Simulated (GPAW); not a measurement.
# SiO2 (P4_2/mnm) in GPAW: relaxation of cell and atoms with PBEsol

Aim: the relaxation of cell and atoms of SiO2 with PBEsol.

Program: GPAW 26.7.0. These are calculated values, not measurements. Logs are shortened: lines on timing, memory, paths and dates and some standing lists are left out, and cuts for length are marked. The log counts tension as positive stress, the text compression.

## (1) The structure

It takes space group P4_2/mnm (No. 136, tetragonal). Conventional cell: a = 4.233 Å, b = 4.233 Å, c = 2.693 Å, α = 90.00°, β = 90.00°, γ = 90.00°. Si (site symmetry mmm) is surrounded by 6 O at 1.78 to 1.84 Å. Around O (site symmetry m2m) lie 3 Si at 1.78 to 1.84 Å.

The cell comes from a database or a generator and needn't be the stable form of this composition.

## (2) Relaxation of cell and atoms, PBEsol, target pressure 30 GPa, at which the enthalpy is minimised

run.py

```python
from ase import Atoms
from ase.filters import FrechetCellFilter
from ase.io import write
from ase.optimize import BFGS
from ase.units import GPa
from gpaw import GPAW, PW, setup_paths

setup_paths.insert(0, '.')

atoms = Atoms(['Si', 'Si', 'O', 'O', 'O', 'O'],
              cell=[[4.233169, 0.0, 0.0],
                    [0.0, 4.233169, 0.0],
                    [0.0, 0.0, 2.693495]],
              scaled_positions=[[0.0, 0.0, 0.0],
                                [0.5, 0.5, 0.5],
                                [0.806839, 0.193161, 0.5],
                                [0.306839, 0.306839, 0.0],
                                [0.193161, 0.806839, 0.5],
                                [0.693161, 0.693161, 0.0]],
              pbc=True)

calc = GPAW(mode=PW(800),
            xc='PBEsol',
            kpts={'size': (4, 4, 7), 'gamma': True},
            occupations={'name': 'fermi-dirac', 'width': 0.05},
            nbands=30,
            convergence={'density': 1e-05, 'forces': 0.0001},
            maxiter=150,
            txt='gpaw.txt')
atoms.calc = calc
opt = BFGS(FrechetCellFilter(atoms, scalar_pressure=30 * GPa), trajectory='relax.traj', logfile='-')
done = opt.run(fmax=0.02, steps=60)
calc.write('gs.gpw')
write('result.traj', atoms)
print('Converged:', done)
print('Cell:', atoms.cell.cellpar().round(4))
print('Volume:', round(atoms.get_volume(), 4))
print(atoms.get_scaled_positions().round(5))
```

Potentials or basis: PAW data sets generated in the run's folder for this functional, pw.

Launch:

```sh
> gpaw-setup -f PBEsol O Si
> OMP_NUM_THREADS=1 python run.py
```

gpaw.txt:

```text
__  _  _
 | _ |_)|_||  |
 |__||  | ||/\| - 26.7.0

Input parameters:
  mode=PW(ecut=800.0),
  convergence={'density': 1e-05, 'forces': 0.0001},
  kpts=MonkhorstPack(size=(4, 4, 7), gamma=True),
  maxiter=150,
  nbands=30,
  occupations=Occupations(name='fermi-dirac', width=0.05),
  xc=XC(name='PBEsol')

Diagonalizing LCAO Hamiltonian
Converting LCAO to pw mode
    .---------.
   /|         |
  / |O        |
 *  .--Si-----.
 | /      O  /
 |/  O      /
 Si--------*

Atoms  # Å, Bohr magnetons
|   | symbol |        x |        y |        z |    initial magnetic moments |
|---|--------|----------|----------|----------|-----------------------------|
| 0 |     Si | 0.000000 | 0.000000 | 0.000000 | ( 0.0000,  0.0000,  0.0000) |
| 1 |     Si | 2.116585 | 2.116585 | 1.346747 | ( 0.0000,  0.0000,  0.0000) |
| 2 |      O | 3.415486 | 0.817683 | 1.346747 | ( 0.0000,  0.0000,  0.0000) |
| 3 |      O | 1.298901 | 1.298901 | 0.000000 | ( 0.0000,  0.0000,  0.0000) |
| 4 |      O | 0.817683 | 3.415486 | 1.346747 | ( 0.0000,  0.0000,  0.0000) |
| 5 |      O | 2.934268 | 2.934268 | 0.000000 | ( 0.0000,  0.0000,  0.0000) |

Unit cell  # Å
| periodic |        x |        y |        z |  lengths |    angles |
|----------|----------|----------|----------|----------|-----------|
|      yes | 4.233169 | 0.000000 | 0.000000 | 4.233169 | 90.000000 |
|      yes | 0.000000 | 4.233169 | 0.000000 | 4.233169 | 90.000000 |
|      yes | 0.000000 | 0.000000 | 2.693495 | 2.693495 | 90.000000 |

Number of symmetries: 8
Symmetry operations  # r_c * U_cc + t_c -> r_c
|   | kind |            matrix            |
|---|------|------------------------------|
| 0 |  E   |  1, 0, 0,  0, 1, 0,  0, 0, 1 |
| 1 |  σ   |  1, 0, 0,  0, 1, 0,  0, 0,-1 |
| 2 |  σ   |  0, 1, 0,  1, 0, 0,  0, 0, 1 |
| 3 |  C2  |  0, 1, 0,  1, 0, 0,  0, 0,-1 |
| 4 |  σ   |  0,-1, 0, -1, 0, 0,  0, 0, 1 |
| 5 |  C2  |  0,-1, 0, -1, 0, 0,  0, 0,-1 |
| 6 |  C2  | -1, 0, 0,  0,-1, 0,  0, 0, 1 |
| 7 |  i   | -1, 0, 0,  0,-1, 0,  0, 0,-1 |
[... 191 lines left out ...]
Gap: 5.016 eV
Transition (v -> c):
  (s=0, k=0, n=15, [0.00, 0.00, 0.00]) -> (s=0, k=0, n=16, [0.00, 0.00, 0.00])
No difference between direct/indirect transitions

Stress tensor  # eV/Ang^3
|        x |        y |        z |
|----------|----------|----------|
| 0.019489 | 0.000000 | 0.000000 |
| 0.000000 | 0.019489 | 0.000000 |
| 0.000000 | 0.000000 | 0.013720 |

Forces  # eV/Ang
|        x |        y |       z |
|----------|----------|---------|
|  0.00000 |  0.00000 | 0.00000 |  # Si   0
|  0.00000 | -0.00000 | 0.00000 |  # Si   1
| -0.04221 |  0.04221 | 0.00000 |  # O    2
| -0.04221 | -0.04221 | 0.00000 |  # O    3
|  0.04221 | -0.04221 | 0.00000 |  # O    4
|  0.04221 |  0.04221 | 0.00000 |  # O    5

Interpolating wave functions to new cell

           O
              Si
                O
           O
       Si

Atoms  # Å, Bohr magnetons
|   | symbol |        x |        y |        z |    initial magnetic moments |
|---|--------|----------|----------|----------|-----------------------------|
| 0 |     Si | 0.000000 | 0.000000 | 0.000000 | ( 0.0000,  0.0000,  0.0000) |
| 1 |     Si | 2.108220 | 2.108220 | 1.341574 | ( 0.0000,  0.0000,  0.0000) |
| 2 |      O | 3.401388 | 0.815052 | 1.341574 | ( 0.0000,  0.0000,  0.0000) |
| 3 |      O | 1.293168 | 1.293168 | 0.000000 | ( 0.0000,  0.0000,  0.0000) |
| 4 |      O | 0.815052 | 3.401388 | 1.341574 | ( 0.0000,  0.0000,  0.0000) |
| 5 |      O | 2.923273 | 2.923273 | 0.000000 | ( 0.0000,  0.0000,  0.0000) |

Unit cell  # Å
| periodic |         x |         y |        z |  lengths |    angles |
|----------|-----------|-----------|----------|----------|-----------|
|      yes |  4.216440 | -0.000000 | 0.000000 | 4.216440 | 90.000000 |
|      yes | -0.000000 |  4.216440 | 0.000000 | 4.216440 | 90.000000 |
|      yes |  0.000000 |  0.000000 | 2.683147 | 2.683147 | 90.000000 |
[... 225 lines left out ...]
           O Si
                O
                O
       Si  O

Atoms  # Å, Bohr magnetons
|   | symbol |         x |        y |         z |    initial magnetic moments |
|---|--------|-----------|----------|-----------|-----------------------------|
| 0 |     Si | -0.000000 | 0.000000 | -0.000000 | ( 0.0000,  0.0000,  0.0000) |
| 1 |     Si |  2.044610 | 2.044610 |  1.303608 | ( 0.0000,  0.0000,  0.0000) |
| 2 |      O |  3.288933 | 0.800288 |  1.303608 | ( 0.0000,  0.0000,  0.0000) |
| 3 |      O |  1.244323 | 1.244323 | -0.000000 | ( 0.0000,  0.0000,  0.0000) |
| 4 |      O |  0.800288 | 3.288933 |  1.303608 | ( 0.0000,  0.0000,  0.0000) |
| 5 |      O |  2.844897 | 2.844897 | -0.000000 | ( 0.0000,  0.0000,  0.0000) |

Unit cell  # Å
| periodic |         x |         y |        z |  lengths |    angles |
|----------|-----------|-----------|----------|----------|-----------|
|      yes |  4.089221 | -0.000000 | 0.000000 | 4.089221 | 90.000000 |
|      yes | -0.000000 |  4.089221 | 0.000000 | 4.089221 | 90.000000 |
|      yes | -0.000000 |  0.000000 | 2.607216 | 2.607216 | 90.000001 |
[... 226 lines left out ...]
           O Si
                O
                O
       Si  O

Atoms  # Å, Bohr magnetons
|   | symbol |         x |        y |         z |    initial magnetic moments |
|---|--------|-----------|----------|-----------|-----------------------------|
| 0 |     Si | -0.000000 | 0.000000 |  0.000000 | ( 0.0000,  0.0000,  0.0000) |
| 1 |     Si |  2.049263 | 2.049263 |  1.307602 | ( 0.0000,  0.0000,  0.0000) |
| 2 |      O |  3.294912 | 0.803614 |  1.307602 | ( 0.0000,  0.0000,  0.0000) |
| 3 |      O |  1.245650 | 1.245650 | -0.000000 | ( 0.0000,  0.0000,  0.0000) |
| 4 |      O |  0.803614 | 3.294912 |  1.307602 | ( 0.0000,  0.0000,  0.0000) |
| 5 |      O |  2.852876 | 2.852876 |  0.000000 | ( 0.0000,  0.0000,  0.0000) |

Unit cell  # Å
| periodic |         x |         y |        z |  lengths |    angles |
|----------|-----------|-----------|----------|----------|-----------|
|      yes |  4.098526 | -0.000000 | 0.000000 | 4.098526 | 90.000000 |
|      yes | -0.000000 |  4.098526 | 0.000000 | 4.098526 | 90.000000 |
|      yes | -0.000000 | -0.000000 | 2.615204 | 2.615204 | 90.000000 |
[... 1214 lines left out ...]
Atoms  # Å, Bohr magnetons
|   | symbol |        x |        y |         z |    initial magnetic moments |
|---|--------|----------|----------|-----------|-----------------------------|
| 0 |     Si | 0.000000 | 0.000000 | -0.000000 | ( 0.0000,  0.0000,  0.0000) |
| 1 |     Si | 2.036790 | 2.036790 |  1.320853 | ( 0.0000,  0.0000,  0.0000) |
| 2 |      O | 3.271271 | 0.802308 |  1.320853 | ( 0.0000,  0.0000,  0.0000) |
| 3 |      O | 1.234483 | 1.234483 | -0.000000 | ( 0.0000,  0.0000,  0.0000) |
| 4 |      O | 0.802308 | 3.271271 |  1.320853 | ( 0.0000,  0.0000,  0.0000) |
| 5 |      O | 2.839096 | 2.839096 |  0.000000 | ( 0.0000,  0.0000,  0.0000) |

Unit cell  # Å
| periodic |         x |        y |        z |  lengths |    angles |
|----------|-----------|----------|----------|----------|-----------|
|      yes |  4.073579 | 0.000000 | 0.000000 | 4.073579 | 90.000000 |
|      yes |  0.000000 | 4.073579 | 0.000000 | 4.073579 | 90.000000 |
|      yes | -0.000000 | 0.000000 | 2.641705 | 2.641705 | 89.999989 |

Number of symmetries: 8
Symmetry operations  # r_c * U_cc + t_c -> r_c
|   | kind |            matrix            |
|---|------|------------------------------|
| 0 |  E   |  1, 0, 0,  0, 1, 0,  0, 0, 1 |
| 1 |  σ   |  1, 0, 0,  0, 1, 0,  0, 0,-1 |
| 2 |  σ   |  0, 1, 0,  1, 0, 0,  0, 0, 1 |
| 3 |  C2  |  0, 1, 0,  1, 0, 0,  0, 0,-1 |
| 4 |  σ   |  0,-1, 0, -1, 0, 0,  0, 0, 1 |
| 5 |  C2  |  0,-1, 0, -1, 0, 0,  0, 0,-1 |
| 6 |  C2  | -1, 0, 0,  0,-1, 0,  0, 0, 1 |
| 7 |  i   | -1, 0, 0,  0,-1, 0,  0, 0,-1 |
[... 217 lines left out ...]
Atoms  # Å, Bohr magnetons
|   | symbol |        x |        y |         z |    initial magnetic moments |
|---|--------|----------|----------|-----------|-----------------------------|
| 0 |     Si | 0.000000 | 0.000000 | -0.000000 | ( 0.0000,  0.0000,  0.0000) |
| 1 |     Si | 2.036915 | 2.036915 |  1.320877 | ( 0.0000,  0.0000,  0.0000) |
| 2 |      O | 3.272272 | 0.801558 |  1.320877 | ( 0.0000,  0.0000,  0.0000) |
| 3 |      O | 1.235359 | 1.235359 | -0.000000 | ( 0.0000,  0.0000,  0.0000) |
| 4 |      O | 0.801558 | 3.272272 |  1.320877 | ( 0.0000,  0.0000,  0.0000) |
| 5 |      O | 2.838472 | 2.838472 |  0.000000 | ( 0.0000,  0.0000,  0.0000) |

Unit cell  # Å
| periodic |         x |        y |        z |  lengths |    angles |
|----------|-----------|----------|----------|----------|-----------|
|      yes |  4.073830 | 0.000000 | 0.000000 | 4.073830 | 90.000000 |
|      yes |  0.000000 | 4.073830 | 0.000000 | 4.073830 | 90.000000 |
|      yes | -0.000000 | 0.000000 | 2.641754 | 2.641754 | 89.999989 |

Number of symmetries: 8
Symmetry operations  # r_c * U_cc + t_c -> r_c
|   | kind |            matrix            |
|---|------|------------------------------|
| 0 |  E   |  1, 0, 0,  0, 1, 0,  0, 0, 1 |
| 1 |  σ   |  1, 0, 0,  0, 1, 0,  0, 0,-1 |
| 2 |  σ   |  0, 1, 0,  1, 0, 0,  0, 0, 1 |
| 3 |  C2  |  0, 1, 0,  1, 0, 0,  0, 0,-1 |
| 4 |  σ   |  0,-1, 0, -1, 0, 0,  0, 0, 1 |
| 5 |  C2  |  0,-1, 0, -1, 0, 0,  0, 0,-1 |
| 6 |  C2  | -1, 0, 0,  0,-1, 0,  0, 0, 1 |
| 7 |  i   | -1, 0, 0,  0,-1, 0,  0, 0,-1 |
[... 199 lines left out ...]
Forces  # eV/Ang
|        x |        y |       z |
|----------|----------|---------|
|  0.00000 |  0.00000 | 0.00000 |  # Si   0
|  0.00000 | -0.00000 | 0.00000 |  # Si   1
|  0.00371 | -0.00371 | 0.00000 |  # O    2
|  0.00370 |  0.00370 | 0.00000 |  # O    3
| -0.00371 |  0.00371 | 0.00000 |  # O    4
| -0.00370 | -0.00370 | 0.00000 |  # O    5

# Writing to gs.gpw (mode='')
```

Wall time 4.3 min (1 thread of Intel Xeon 6975P-C (Granite Rapids), shared host); peak memory 0.28 GiB.

Results:

| Property | Result |
| --- | --- |
| Free energy | -49.1603 eV |
| Relaxed volume | 7.31 Å³/atom |
| Relaxed cell | a = 4.074 Å, b = 4.074 Å, c = 2.642 Å, α = 90.00°, β = 90.00°, γ = 90.00° |
| Space group after relaxing (to 0.05 Å) | P4_2/mnm (No. 136) |
| Energy change on relaxing (the enthalpy is what falls) | +55.7 meV/atom |
| Ionic steps | 10 |
| Pressure after relaxing | 30.0 GPa |
| Largest force after relaxing | 0.005 eV/Å |
| Band gap on the k mesh | 6.55 eV, direct |

Forces in eV/Å, atoms in the order of the input:
```
Si   0.000  0.000  0.000
Si   0.000  0.000  0.000
O    0.004 -0.004  0.000
O    0.004  0.004  0.000
O   -0.004  0.004  0.000
O   -0.004 -0.004  0.000
```

Stress tensor (GPa, compression positive):
```
30.04  0.00  0.00
 0.00 30.04  0.00
 0.00  0.00 29.93
```

The path:
```
step  energy change (eV)  largest force (eV/Å)  pressure (GPa)  volume (Å³)
   1              0.0000                0.0597           -2.81        48.27
   2             -0.0031                0.1178            0.77        47.70
   3              0.4010                0.2633           33.85        43.60
   4              0.3311                0.1243           30.19        43.93
   5              0.3211                0.0080           29.47        43.97
   6              0.3229                0.1240           29.29        43.94
   7              0.3285                0.1749           29.45        43.90
   8              0.3350                0.1407           29.79        43.85
   9              0.3356                0.0503           29.97        43.84
  10              0.3343                0.0052           30.00        43.84
```

Final structure:
```xyz
6
Lattice="4.0738 0.0000 0.0000 0.0000 4.0738 0.0000 0.0000 0.0000 2.6418" Properties=species:S:1:pos:R:3 pbc="T T T"
Si    0.0000    0.0000    0.0000
Si    2.0369    2.0369    1.3209
O     3.2723    0.8016    1.3209
O     1.2354    1.2354    0.0000
O     0.8016    3.2723    1.3209
O     2.8385    2.8385    0.0000
```

Caveat: the real-space grid changes only in steps as the cell moves.
